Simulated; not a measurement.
# Co2Ge: one candidate structure

Aim: relax Co2Ge from this start, structure listed in a database for this formula (P6_3/mmc, No. 194), and see where it ends.

Method: DFT PBE, scalar-relativistic, plane waves, PAW.

## (1) The starting structure

It takes space group P6_3/mmc (No. 194, hexagonal). The conventional cell has a = 4.005 Å, b = 4.005 Å, c = 5.015 Å, α = 90.00°, β = 90.00°, γ = 120.00°. Co (site symmetry -6m2) is surrounded by 5 Ge at 2.31 to 2.51 Å and 6 Co at 2.63 Å. Co (site symmetry -3m) has 8 Co at 2.51 to 2.63 Å and 6 Ge at 2.63 Å as nearest neighbours. Around Ge (site symmetry -6m2) lie 11 Co at 2.31 to 2.63 Å.

Coordinates:

```cif
data_structure
_symmetry_space_group_name_H-M 'P6_3/mmc'
_symmetry_Int_Tables_number 194
_cell_length_a 4.0053
_cell_length_b 4.0053
_cell_length_c 5.0150
_cell_angle_alpha 90.000
_cell_angle_beta 90.000
_cell_angle_gamma 120.000
_cell_volume 69.67
loop_
_atom_site_label
_atom_site_type_symbol
_atom_site_symmetry_multiplicity
_atom_site_Wyckoff_symbol
_atom_site_fract_x
_atom_site_fract_y
_atom_site_fract_z
_atom_site_occupancy
Co1 Co 2 d 0.66667 0.33333 0.25000 1
Co2 Co 2 a 0.00000 0.00000 0.50000 1
Ge1 Ge 2 c 0.33333 0.66667 0.25000 1
```

## (2) A first look at the start

File input.yaml:

```yaml
crystal:
  lattice:
    - [4.0052799007, 0.0, 0.0]
    - [-2.0026399504, 3.4686741433, 0.0]
    - [0.0, 0.0, 5.015049]
  atoms:
    - { symbol: Co, position: [0.66666667, 0.33333333, 0.25], spin: 3.0 }
    - { symbol: Co, position: [0.0, 0.0, 0.5], spin: 3.0 }
    - { symbol: Co, position: [0.0, 0.0, 0.0], spin: 3.0 }
    - { symbol: Co, position: [0.33333333, 0.66666667, 0.75], spin: 3.0 }
    - { symbol: Ge, position: [0.33333333, 0.66666667, 0.25] }
    - { symbol: Ge, position: [0.66666667, 0.33333333, 0.75] }
basis:
  ecutwfc: 420
kpoints:
  mp_grid: { grid: [6, 6, 4] }
hamiltonian:
  xc: pbe
scf:
  occupations: { method: gaussian, width: 0.1 }
  lower_state_search: "off"
output:
  forces: true
  stress: true
  eigenvalues: true
  populations: true
magnetization:
  spin_polarized: true
```

The run is started by

```console
dft run input.yaml --threads 1 --pin off --max-ram 2560MiB --backend cpu --events-out ev --progress --plain --runs-dir out
```

Log (excerpt; [...] marks lines left out):

```text
Warning: RAYON_NUM_THREADS=1 ignored (pool sized by the plan → 1); use --threads N
[...]
Pseudopotentials: kind: paw
Pseudopotential: Co, paw, valence charge 17, recommended cutoff 420 eV (normal), Co.paw
Pseudopotential: Ge, paw, valence charge 14, recommended cutoff 420 eV (normal), Ge.paw
Functional definition: PBE
[...]
Crystal: 6 atoms, lattice volume = 69.674 Å³
Basis set: ecut = 420 eV, 1385 PW (Γ), exchange–correlation on 54×54×72 points (8 copies of the dense FFT grid, shifted against one another)
Bands: 65, of which v1, the nominal top of the filled ones, is band 48 counted from 1 (47 counted from 0)
Symmetry: 24 space group operations
Space group: P63/mmc (ITA 194), of the structure as read, at distance tolerance 4.1e-5 Å
Magnetic group: BNS 194.263 (UNI 1493), of the structure as read, at distance tolerance 4.1e-5 Å
k-points: 21 of 144
[...]
Starting moments: Σ|m| = 12 μB on 4 of 6 sites
[...]
SCF iter   1: F=—  HF=-29093.329391 eV  |F-HF|=—  |Δ(HF+E_count)|=         —  Δρ=1.86e-1 (↑1.19e-1 ↓1.86e-1)  dr2=6.43e0  dr2_m=1.41e1  M=5.421 μB ∫|m|=6.348 μB  β_m=0.30  ethr=3.10e-3  ⟨swp⟩=5.4  Hψ=8886  notcnv=0  defer=13
[...]
spin=Collinear: Kerker preconditioning applied to the charge; magnetization (m = ρ↑ − ρ↓) channel mixes plain (no charge-response kernel on spin).
[...]
SCF converged after 41 iterations
Magnetization: 0.1307 μB (48.0654 up, 47.9346 down)
Absolute magnetization: 0.1535 μB (∫|ρ↑−ρ↓|, with the PAW one-centre terms)
Spin contamination: 0.0004 ħ² per cell (⟨S²⟩ above its minimum at these occupations)
Per-site moments (μB) at R_I (Å): [(0.027561553850225934, 0.9538853894038443), (0.04293423834020507, 1.03435385625), (0.0429342383402051, 1.03435385625), (0.027561553850225812, 0.9538853894038443), (-0.001323444461260198, 0.9538853894038443), (-0.001323444461260081, 0.9538853894038443)]
Free energy (F): -29095.034072 eV
[...]
E sigma→0 (E₀):  -29095.018600 eV
Entropy (-TS):   -0.030944 eV (-5.157 meV/atom)
Fermi energy:    17.911615 eV
[...]
--- Forces (eV/Å), atoms counted from 1 ---
  atom   1  Co     0.00000000     0.00000000     0.00000000
  atom   2  Co    -0.00000000     0.00000000    -0.00000000
  atom   3  Co     0.00000000     0.00000000    -0.00000000
  atom   4  Co     0.00000000    -0.00000000    -0.00000000
  atom   5  Ge     0.00000000     0.00000000     0.00000000
  atom   6  Ge     0.00000000    -0.00000000    -0.00000000
[...]
--- Stress (GPa, compression-positive) ---
       -0.992290      -0.000000      -0.000000
       -0.000000      -0.992290      -0.000000
       -0.000000      -0.000000      -0.684082
  P = ⅓ Tr σ = -0.8896 GPa (-8.896 kbar)
--- Band table (eV; the first three rows and the last of 42) ---
[...]
--- Löwdin populations: 6 sites ---
  site symbol       q [e]    m [muB]
     0     Co     16.6330     0.0275
     1     Co     16.5655     0.0433
     2     Co     16.5655     0.0433
     3     Co     16.6330     0.0275
     4     Ge     14.4617    -0.0037
     5     Ge     14.4617    -0.0037
  spilling = 0.007080 (of n_electrons = 96.000000)
```

It took 23 s on 1 thread of Intel Xeon 6975P-C (Granite Rapids), shared host; peak memory 0.47 GiB.

Site by site:

| atom | moment in the atom's sphere (μB) | Löwdin electrons |
| --- | --- | --- |
| Co1 | 0.03 | 16.63 |
| Co2 | 0.04 | 16.57 |
| Co3 | 0.04 | 16.57 |
| Co4 | 0.03 | 16.63 |
| Ge5 | 0.00 | 14.46 |
| Ge6 | 0.00 | 14.46 |

The Löwdin counts miss 0.68 of the 96 electrons, which the atomic orbitals do not span, so they are no charges.

The probe gives pressure -0.9 GPa, largest force 0.00 eV/Å, gap on this mesh none (metal). The gap decides the next run's mesh: 12×12×8 points.

## (3) Full relaxation

File input.yaml:

```yaml
crystal:
  lattice:
    - [4.0052799007, 0.0, 0.0]
    - [-2.0026399504, 3.4686741433, 0.0]
    - [0.0, 0.0, 5.015049]
  atoms:
    - { symbol: Co, position: [0.66666667, 0.33333333, 0.25], spin: 0.06 }
    - { symbol: Co, position: [0.0, 0.0, 0.5], spin: 0.09 }
    - { symbol: Co, position: [0.0, 0.0, 0.0], spin: 0.09 }
    - { symbol: Co, position: [0.33333333, 0.66666667, 0.75], spin: 0.06 }
    - { symbol: Ge, position: [0.33333333, 0.66666667, 0.25] }
    - { symbol: Ge, position: [0.66666667, 0.33333333, 0.75] }
basis:
  ecutwfc: 420
kpoints:
  mp_grid: { grid: [12, 12, 8] }
hamiltonian:
  xc: pbe
scf:
  occupations: { method: gaussian, width: 0.1 }
output:
  forces: true
  stress: true
  eigenvalues: true
  populations: true
magnetization:
  spin_polarized: true
relax:
  adjacent_minimum: "off"
  f_tol: 0.01
  max_steps: 80
  cell: { stress_tol: 0.05 }
```

The run is started by

```console
dft run input.yaml --threads 1 --pin off --max-ram 2560MiB --backend cpu --events-out ev --progress --plain --runs-dir out
```

Log (excerpt; [...] marks lines left out):

```text
Warning: RAYON_NUM_THREADS=1 ignored (pool sized by the plan → 1); use --threads N
[...]
Pseudopotentials: kind: paw
Pseudopotential: Co, paw, valence charge 17, recommended cutoff 420 eV (normal), Co.paw
Pseudopotential: Ge, paw, valence charge 14, recommended cutoff 420 eV (normal), Ge.paw
Functional definition: PBE
[...]
Crystal: 6 atoms, lattice volume = 69.674 Å³
Basis set: ecut = 420 eV, 1385 PW (Γ), exchange–correlation on 54×54×72 points (8 copies of the dense FFT grid, shifted against one another)
Bands: 58, of which v1, the nominal top of the filled ones, is band 48 counted from 1 (47 counted from 0)
Symmetry: 24 space group operations
Space group: P63/mmc (ITA 194), of the structure as read, at distance tolerance 4.1e-5 Å
Magnetic group: BNS 194.263 (UNI 1493), of the structure as read, at distance tolerance 4.1e-5 Å
k-points: 95 of 1152
[...]
Starting moments: Σ|m| = 0.3 μB on 4 of 6 sites
[...]
WARN: the starting moments were not kept: the SCF closed with an absolute magnetisation of 1.5e-4 μB, where they sum to 0.3 μB in size (4 sites). That is at most 0.1 of that sum. Measured as dr2_m measures the in/out step, that magnetisation stands 1.4e-8 eV from none, at or under the [...]
  cell:  # Å, volume = 69.3672 Å³
    - [3.999264873355987, 2.8824006045760813e-11, -1.562193857618678e-35]
    - [-1.9996324367029559, 3.4634649767746284, 1.7957716035749141e-35]
    - [-3.912075529153302e-35, 1.4670283234324885e-35, 5.007986435903283]
  atoms:
    - { symbol: Co, position: [0.6666666666666665, 0.3333333333333332, 0.24999999999999994] }
    - { symbol: Co, position: [1.4859407834495722e-35, -4.675157409609282e-36, 0.4999999999999999] }
    - { symbol: Co, position: [-1.4357167190131068e-35, -9.012932325383723e-36, 3.962810963143558e-36] }
    - { symbol: Co, position: [0.33333333333333326, 0.6666666666666665, 0.7499999999999998] }
    - { symbol: Ge, position: [0.33333333333333326, 0.6666666666666665, 0.24999999999999994] }
    - { symbol: Ge, position: [0.6666666666666665, 0.3333333333333332, 0.7499999999999998] }
--- Löwdin populations: 6 sites ---
  site symbol       q [e]    m [muB]
     0     Co     16.6332     0.0000
     1     Co     16.5655     0.0000
     2     Co     16.5655     0.0000
     3     Co     16.6332     0.0000
     4     Ge     14.4611    -0.0000
     5     Ge     14.4611    -0.0000
  spilling = 0.007089 (of n_electrons = 96.000000)
```

It took 3.2 min on 1 thread of Intel Xeon 6975P-C (Granite Rapids), shared host; peak memory 0.83 GiB.

The steps of the relaxation:

| step | energy from step 1 (eV/cell) | largest force component (eV/Å) | pressure (GPa) | volume (Å³) |
| --- | --- | --- | --- | --- |
| 1 | 0.0000 | 0.0000 | -0.90 | 69.67 |
| 2 | -0.0009 | 0.0000 | -0.30 | 69.47 |
| 3 | -0.0011 | 0.0000 | 0.00 | 69.37 |
| 4 | -0.0009 | 0.0000 | 0.00 | 69.37 |

Step 1 is the start. Step 4 repeats the geometry before it on a plane-wave basis chosen anew for that cell, so its energy need not be comparable with the rows above.

|  | before | after | change |
| --- | --- | --- | --- |
| a (Å) | 4.005 | 3.999 | -0.2 % |
| b (Å) | 4.005 | 3.999 | -0.2 % |
| c (Å) | 5.015 | 5.008 | -0.1 % |
| volume (Å³/atom) | 11.61 | 11.56 | -0.4 % |
| shortest distance (Å) | 2.312 | 2.309 | -0.2 % |
| space group (0.01 Å) | P6_3/mmc | P6_3/mmc | same |

The run keeps the 24 symmetry operations of the start, so it could not have lowered the symmetry.

Site by site:

| atom | Löwdin electrons |
| --- | --- |
| Co1 | 16.63 |
| Co2 | 16.57 |
| Co3 | 16.57 |
| Co4 | 16.63 |
| Ge5 | 14.46 |
| Ge6 | 14.46 |

The Löwdin counts miss 0.68 of the 96 electrons, which the atomic orbitals do not span, so they are no charges.

## (4) Changed: ecutwfc 250 eV

File input.yaml:

```yaml
crystal:
  lattice:
    - [3.9992648734, 0.0, 0.0]
    - [-1.9996324367, 3.4634649768, 0.0]
    - [0.0, 0.0, 5.0079864359]
  atoms:
    - { symbol: Co, position: [0.6666666667, 0.3333333333, 0.25], spin: 0.06 }
    - { symbol: Co, position: [0.0, 0.0, 0.5], spin: 0.09 }
    - { symbol: Co, position: [0.0, 0.0, 0.0], spin: 0.09 }
    - { symbol: Co, position: [0.3333333333, 0.6666666667, 0.75], spin: 0.06 }
    - { symbol: Ge, position: [0.3333333333, 0.6666666667, 0.25] }
    - { symbol: Ge, position: [0.6666666667, 0.3333333333, 0.75] }
basis:
  ecutwfc: "250 eV"
kpoints:
  mp_grid: { grid: [12, 12, 8] }
hamiltonian:
  xc: pbe
scf:
  occupations: { method: gaussian, width: 0.1 }
output:
  forces: true
  eigenvalues: true
  stress: true
magnetization:
  spin_polarized: true
```

The run is started by

```console
dft run input.yaml --threads 1 --pin off --max-ram 2560MiB --backend cpu --events-out ev --progress --plain --runs-dir out
```

Log (excerpt; [...] marks lines left out):

```text
Warning: basis.ecutwfc = 250 eV is below the records' recommended 420 eV, and the density's cutoff is lower with it unless basis.ecutrho_ratio is high enough to keep the records' density cutoff: compare with a run at a higher cutoff
Warning: RAYON_NUM_THREADS=1 ignored (pool sized by the plan → 1); use --threads N
[...]
Pseudopotentials: kind: paw
Pseudopotential: Co, paw, valence charge 17, recommended cutoff 420 eV (normal), Co.paw
Pseudopotential: Ge, paw, valence charge 14, recommended cutoff 420 eV (normal), Ge.paw
Functional definition: PBE
[...]
Crystal: 6 atoms, lattice volume = 69.367 Å³
Basis set: ecut = 250 eV, 613 PW (Γ), exchange–correlation on 48×48×54 points (8 copies of the dense FFT grid, shifted against one another)
Bands: 58, of which v1, the nominal top of the filled ones, is band 48 counted from 1 (47 counted from 0)
Symmetry: 24 space group operations
Space group: P63/mmc (ITA 194), of the structure as read, at distance tolerance 4.1e-5 Å
[...]
Spin contamination: 0.0007 ħ² per cell (⟨S²⟩ above its minimum at these occupations)
Per-site moments (μB) at R_I (Å): [(0.04257039753387291, 0.9524528686237342), (0.05422737170958782, 1.0328972024043752), (0.05422737170958784, 1.0328972024043752), (0.04257039753387299, 0.9524528686237342), (-0.0016694112956010569, 0.9524528686237342), (-0.0016694112956010605, 0.9524528686237342)]
Free energy (F): -29076.489936 eV
[...]
E sigma→0 (E₀):  -29076.473427 eV
Entropy (-TS):   -0.033018 eV (-5.503 meV/atom)
Fermi energy:    17.642637 eV
[...]
--- Forces (eV/Å), atoms counted from 1 ---
  atom   1  Co    -0.00000000    -0.00000000     0.00000000
  atom   2  Co     0.00000000     0.00000000     0.00000000
  atom   3  Co     0.00000000    -0.00000000     0.00000000
  atom   4  Co     0.00000000     0.00000000     0.00000000
  atom   5  Ge     0.00000000     0.00000000     0.00000000
  atom   6  Ge     0.00000000     0.00000000     0.00000000
[...]
--- Stress (GPa, compression-positive) ---
        9.292802       0.000000       0.000000
        0.000000       9.292802       0.000000
        0.000000       0.000000       9.021530
  P = ⅓ Tr σ = 9.2024 GPa (92.024 kbar)
--- Band table (eV; the first three rows and the last of 190) ---
[...]
```

It took 38 s on 1 thread of Intel Xeon 6975P-C (Granite Rapids), shared host; peak memory 0.66 GiB.

| run | ending | energy change | pressure (GPa) | gap (eV) | abs. moment (μB) | force (eV/Å) | cycles | time |
| --- | --- | --- | --- | --- | --- | --- | --- | --- |
| step 3 | converged | 0 | 0.0 | 0.00 | 0.00 | 0.00 | - | 3.2 min |
| variant | converged | +3.09 eV/atom | 9.2 | 0.00 | 0.21 | 0.00 | 21 | 38 s |

Changing the cutoff moves the energy by +3.09 eV/atom, and the pressure goes from 0.0 to 9.2 GPa and the absolute moment goes from 0.00 to 0.21 μB. The lower cutoff gives the higher energy: the smaller basis describes the state less well. The log warns that the cutoff is under what these potentials recommend, so the shift is basis error. The variant is not converged in its settings.

## (5) Results

Formation energies count from the elements, computed with the same settings in runs not shown here.

```
                          quantity                                                                       value
                              cell  a = 3.999 Å, b = 3.999 Å, c = 5.008 Å, α = 90.00°, β = 90.00°, γ = 120.00°
                       space group                                                          P6_3/mmc (No. 194)
                            volume                                                               11.56 Å³/atom
                   gap on the mesh                                                                none (metal)
formation energy from the elements                                                              -0.075 eV/atom
```

The space group stayed P6_3/mmc, and from the first guess the volume went from 11.61 to 11.56 Å³/atom. With -0.07 eV/atom it lies under the elements, which doesn't yet make it stable against other compounds of them.
